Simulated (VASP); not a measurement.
# SnSe2 (P-3m1) in VASP: further runs, part 2 of 2

VASP 6.6.1.

## (3) Optical spectrum, PBEsol

File INCAR:

```
ALGO     = Normal         # electronic algorithm
CSHIFT   = 0.1          
EDIFF    = 1E-7           # SCF threshold, eV
ENCUT    = 520            # plane-wave cutoff, eV
GGA      = PS             # functional
ISIF     = 2              # what is computed and relaxed
ISMEAR   = 0              # smearing method
LASPH    = T              # aspherical terms in the spheres
LCHARG   = F              # write CHGCAR
LOPTICS  = T              # frequency-dependent dielectric function
LREAL    = F              # projectors in reciprocal space
LWAVE    = F              # write WAVECAR
NBANDS   = 37             # bands
NEDOS    = 2000           # points of the DOS
NELM     = 80             # most SCF steps
PREC     = Accurate       # precision mode
SIGMA    = 0.02           # smearing width, eV
```

File KPOINTS:

```
k-points
0
Gamma
  8 8 5
```

File POSCAR:

```
SnSe2
1.0
    3.8110000000      0.0000000000      0.0000000000
   -1.9055000000      3.3004228138      0.0000000000
    0.0000000000      0.0000000000      6.1360000000
Sn Se
1 2
Direct
    0.0000000000      0.0000000000      0.0000000000
    0.6666666667      0.3333333333      0.7510000000
    0.3333333333      0.6666666667      0.2490000000
```

Potentials or basis: VASP PAW PBE potentials, release 64 (Sn_d, Se).

Command:

```
$ cat potpaw_PBE.64/Sn_d/POTCAR potpaw_PBE.64/Se/POTCAR > POTCAR
$ mpirun -np 1 vasp_std > vasp.out
```

OUTCAR:

```text
EDIFF = 1E-7
   ENCUT = 520
   GGA = PS
   ISIF = 2
   ISMEAR = 0
   LASPH = T
   LREAL = F
   NELM = 80
   PREC = Accurate

 ion  position               nearest neighbor table
   1  0.000  0.000  0.000-   2 2.68   3 2.68   3 2.68   2 2.68   2 2.68   3 2.68
   2  0.667  0.333  0.751-   1 2.68   1 2.68   1 2.68
   3  0.333  0.667  0.249-   1 2.68   1 2.68   1 2.68

  LATTYP: Found a hexagonal cell.
 ALAT       =     3.8110000000
 C/A-ratio  =     1.6100760955

  Lattice vectors:

 A1 = (   3.8110000000,   0.0000000000,   0.0000000000)
 A2 = (  -1.9055000000,   3.3004228138,   0.0000000000)
 A3 = (   0.0000000000,   0.0000000000,   6.1360000000)

Analysis of symmetry for initial positions (statically):
=====================================================================
 Subroutine PRICEL returns:
 Original cell was already a primitive cell.

 Routine SETGRP: Setting up the symmetry group for a
 hexagonal supercell.

 Subroutine GETGRP returns: Found 12 space group operations
 (whereof 12 operations were pure point group operations)
 out of a pool of 24 trial point group operations.

The static configuration has the point symmetry D_3d.

Analysis of symmetry for dynamics (positions and initial velocities):
=====================================================================
 Subroutine PRICEL returns:
 Original cell was already a primitive cell.

 Routine SETGRP: Setting up the symmetry group for a
 hexagonal supercell.

 Subroutine GETGRP returns: Found 12 space group operations
 (whereof 12 operations were pure point group operations)
 out of a pool of 24 trial point group operations.

The dynamic configuration has the point symmetry D_3d.

 Subroutine INISYM returns: Found 12 space group operations
 (whereof 12 operations are pure point group operations),
 and found     1 'primitive' translations

----------------------------------------------------------------------------------------

                                     Primitive cell

  volume of cell :      77.1781

  direct lattice vectors                    reciprocal lattice vectors
     3.811000000  0.000000000  0.000000000     0.262398321  0.151495741  0.000000000
    -1.905500000  3.300422814  0.000000000     0.000000000  0.302991482  0.000000000
     0.000000000  0.000000000  6.136000000     0.000000000  0.000000000  0.162972621
[... 132 lines left out ...]

  energy without entropy =      -12.94316349  energy(sigma->0) =      -12.94316349

 E-fermi :   4.1611     XC(G=0):  -9.6381

 val. band max:        4.0640690019   @ k =   0.1250   0.0000   0.0000
 cond. band min:       4.7990090837   @ k =   0.5000   0.0000   0.4000
 fundamental gap:      0.7349400818
 Fermi energy:         4.1610860142

 k-point     1 :       0.0000    0.0000    0.0000
  band No.  band energies     occupation
      1     -17.1089      2.00000
      2     -17.1089      2.00000
      3     -17.0696      2.00000
      4     -17.0536      2.00000
      5     -17.0536      2.00000
      6      -9.9746      2.00000
[... 661 lines left out ...]
     24      17.3377      0.00000
     25      18.7135      0.00000

 [... further k-points ...]

 [bands above 25 left out]

------------------------ aborting loop because EDIFF is reached ----------------------------------------

  FORCE on cell =-STRESS in cart. coord.  units (eV):
  Direction    XX          YY          ZZ          XY          YZ          ZX
  --------------------------------------------------------------------------------------
  -------------------------------------------------------------------------------------
  Total        0.9682781      0.9682781      1.8594681      0.0000000      0.0000000     -0.0000000
  in kB       20.1009614     20.1009614     38.6016113      0.0000000      0.0000000     -0.0000000
  external PRESSURE =      26.2678447 kB  Pullay stress =       0.0000000 kB

 VOLUME and BASIS-vectors are now :
 -----------------------------------------------------------------------------
  energy-cutoff  :      520.00
  volume of cell :       77.18
      direct lattice vectors                 reciprocal lattice vectors
     3.811000000  0.000000000  0.000000000     0.262398321  0.151495741  0.000000000
    -1.905500000  3.300422814  0.000000000     0.000000000  0.302991482  0.000000000
     0.000000000  0.000000000  6.136000000     0.000000000  0.000000000  0.162972621

 POSITION                                       TOTAL-FORCE (eV/Angst)
 -----------------------------------------------------------------------------------
      0.00000      0.00000      0.00000         0.000000      0.000000      0.000000
      1.90550      1.10014      4.60814         0.000000     -0.000000     -0.621960
     -0.00000      2.20028      1.52786        -0.000000      0.000000      0.621960
 -----------------------------------------------------------------------------------
    total drift:                                0.000000      0.000000      0.000000

  FREE ENERGIE OF THE ION-ELECTRON SYSTEM (eV)
  ---------------------------------------------------
  free  energy   TOTEN  =       -12.9431634943 eV

  energy  without entropy=      -12.9431634943  energy(sigma->0) =      -12.94316349

 electrical conductivity sigma (Mega S m-1) (frequency dependency in vasprun.xml)
  --------------------------------------------------------------------------------------
       0.000       0.000      -0.000
       0.000       0.000       0.000
      -0.000       0.000       0.000

  frequency dependent IMAGINARY DIELECTRIC FUNCTION (independent particle, no local field effects) density-density
     E(ev)      X         Y         Z        XY        YZ        ZX
  --------------------------------------------------------------------------------------------------------------
     0.00000     0.00000     0.00000     0.00000     0.00000     0.00000     0.00000
     0.55665     0.18384     0.18384     0.37696    -0.00000     0.00000    -0.00000
     1.11330     1.13593     1.13593     2.67871    -0.00000     0.00000    -0.00000
     1.66994     6.72850     6.72850     8.48581     0.00000     0.00000    -0.00000
     2.22659     8.24168     8.24168     8.19719     0.00000    -0.00000     0.00000
     2.78324     5.80698     5.80698     5.44105     0.00000    -0.00000    -0.00000
[... 92 lines left out ...]
    54.55148     0.00050     0.00050     0.00050    -0.00000     0.00000    -0.00000
    55.10813     0.00048     0.00048     0.00048    -0.00000     0.00000    -0.00000

  frequency dependent      REAL DIELECTRIC FUNCTION (independent particle, no local field effects) density-density
     E(ev)        X           Y           Z          XY          YZ          ZX
  --------------------------------------------------------------------------------------------------------------
     0.00000    12.78296    12.78296    12.04853    -0.00000     0.00000    -0.00000
     0.55665    13.24337    13.24337    12.84932    -0.00000     0.00000    -0.00000
     1.11330    15.48046    15.48046    11.27090    -0.00000     0.00000    -0.00000
     1.66994    15.61754    15.61754    15.80868    -0.00000     0.00000    -0.00000
     2.22659    14.14235    14.14235     6.68785    -0.00000    -0.00000    -0.00000
     2.78324    14.75144    14.75144     6.38131    -0.00000    -0.00000    -0.00000
[... 92 lines left out ...]
    54.55148     0.88323     0.88323     0.88418     0.00000    -0.00000    -0.00000
    55.10813     0.88598     0.88598     0.88691     0.00000    -0.00000    -0.00000

  frequency dependent IMAGINARY DIELECTRIC FUNCTION (independent particle, no local field effects) current-current
     E(ev)      X         Y         Z        XY        YZ        ZX
  --------------------------------------------------------------------------------------------------------------
     0.00000    84.60033    84.60033    79.27915    -0.00000     0.00000     0.00000
     0.55665     4.57780     4.57780     4.62434    -0.00000     0.00000     0.00000
     1.11330     3.73208     3.73208     4.49455    -0.00000     0.00000     0.00000
     1.66994     8.46089     8.46089    10.23747     0.00000     0.00000    -0.00000
     2.22659     9.40602     9.40602     8.69275     0.00000    -0.00000    -0.00000
     2.78324     6.78826     6.78826     5.81954    -0.00000     0.00000     0.00000
[... 92 lines left out ...]
    54.55148     0.00008     0.00008     0.00008     0.00000    -0.00000     0.00000
    55.10813     0.00007     0.00007     0.00007     0.00000    -0.00000     0.00000

  frequency dependent      REAL DIELECTRIC FUNCTION (independent particle, no local field effects) current-current
     E(ev)        X           Y           Z          XY          YZ          ZX
  --------------------------------------------------------------------------------------------------------------
     0.00000    12.71697    12.71697    11.94380    -0.00000     0.00000     0.00000
     0.55665    13.16459    13.16459    12.69163    -0.00000     0.00000     0.00000
     1.11330    15.25860    15.25860    10.80064    -0.00000     0.00000     0.00000
     1.66994    14.79530    14.79530    14.77540    -0.00000     0.00000     0.00000
     2.22659    13.39453    13.39453     5.96008    -0.00000     0.00000     0.00000
     2.78324    14.33506    14.33506     5.99739    -0.00000     0.00000     0.00000
[... 92 lines left out ...]
    54.55148     0.88327     0.88327     0.88422     0.00000    -0.00000    -0.00000
    55.10813     0.88602     0.88602     0.88694     0.00000    -0.00000    -0.00000
```

Hardware: 1 thread of Intel Xeon 6975P-C (Granite Rapids), shared host.

Results:

| Quantity | Value |
| --- | --- |
| Free energy | -12.9432 eV |
| Pressure | 2.6 GPa |
| Largest force | 0.622 eV/Å |
| Band gap on the k mesh | 0.73 eV, indirect (least direct gap 1.00 eV) |

Forces on the atoms (eV/Å):
```
Sn   0.000  0.000  0.000
Se   0.000  0.000 -0.622
Se   0.000  0.000  0.622
```

Stress tensor (GPa, compression positive):
```
2.01 0.00 0.00
0.00 2.01 0.00
0.00 0.00 3.86
```

Dielectric function (mean over the directions given):
```csv
energy (eV),real part,imaginary part
0.25,12.64,0.09
0.92,14.51,1.43
1.59,16.28,5.69
2.25,11.21,8.19
2.92,13.65,6.38
3.59,9.38,14.30
4.26,4.43,10.18
4.93,0.36,16.11
5.68,-2.98,13.03
6.35,-4.32,7.20
7.01,-3.78,3.66
7.68,-1.41,3.20
8.35,-1.02,4.66
9.02,-2.69,3.14
9.69,-2.66,2.95
10.44,-1.83,1.82
11.11,-1.58,1.50
11.77,-1.28,1.30
12.44,-1.13,0.83
13.11,-0.75,0.92
13.78,-0.78,0.86
14.45,-0.64,0.53
15.20,-0.46,0.48
15.86,-0.25,0.40
16.53,-0.21,0.31
17.20,-0.10,0.29
17.87,0.02,0.28
18.54,0.09,0.23
19.20,0.15,0.20
19.96,0.20,0.17
```

Caveat: spectra need much finer meshes, so this one isn't converged; independent-particle spectra lack excitons; the PAW data sets were made with another functional, which shifts forces and pressure a little; spin-orbit coupling is left out, which moves the levels of the heavy elements; an odd mesh through Γ misses points on the zone boundary, where band edges often lie; this functional lacks dispersion, which binds the layers, so the pressure and a relaxed spacing across them are unreliable.
